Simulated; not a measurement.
Computed with an electronic-structure code, DFT PBE, scalar-relativistic, plane waves, PAW. Settings: cutoff 420 eV, Γ-centred meshes spaced at most about 0.3 Å⁻¹ (2π included), Gaussian smearing. No spin polarisation.

These are static total energies at zero pressure.

Two relaxed structures of Cs2Pt:

A.

```yaml
crystal:
  lattice:
    - [5.81616, 0.00000, 0.00000]
    - [-2.90808, 5.03694, 0.00000]
    - [0.00000, 0.00000, 8.24710]
  atoms:
    - { symbol: Cs, position: [0.66667, 0.33333, 0.25000] }
    - { symbol: Cs, position: [0.33333, 0.66667, 0.75000] }
    - { symbol: Cs, position: [0.00000, 0.00000, 0.00000] }
    - { symbol: Cs, position: [0.00000, 0.00000, 0.50000] }
    - { symbol: Pt, position: [0.66667, 0.33333, 0.75000] }
    - { symbol: Pt, position: [0.33333, 0.66667, 0.25000] }
```

B.

```yaml
crystal:
  lattice:
    - [7.82259, 0.00000, 0.00000]
    - [0.00000, 7.82259, 0.00000]
    - [0.00000, 0.00000, 5.41156]
  atoms:
    - { symbol: Cs, position: [0.31045, 0.31045, 0.00000] }
    - { symbol: Cs, position: [0.18955, 0.81045, 0.50000] }
    - { symbol: Cs, position: [0.68955, 0.68955, 0.00000] }
    - { symbol: Cs, position: [0.81045, 0.18955, 0.50000] }
    - { symbol: Pt, position: [0.00000, 0.00000, 0.00000] }
    - { symbol: Pt, position: [0.50000, 0.50000, 0.50000] }
```

**Question.** Which would you expect to be lower, and how large is the difference?

**Answer.** They are level within the accuracy (2 meV/atom apart, with A the lower in these runs). A has space group P6_3/mmc (No. 194), 40.3 Å³/atom and a gap of 1.71 eV on its mesh; B has the rutile type, space group P4_2/mnm (No. 136), 55.2 Å³/atom and a gap of 1.23 eV. Counting all near atoms (those within 1.25 times the shortest distance at each site; a plus sign parts nearer from farther groups; a slash parts the counts of unlike sites), A has Cs 3+8/14, Pt 3+8 and B has Cs 3+1, Pt 6. Origin: A, reached from a Materials Project cell; B, invented.

These runs have no spin–orbit coupling, which can matter for Pt. Kohn–Sham gaps at this level usually fall short of measured ones. Cells relaxed within their symmetry can be saddle points.
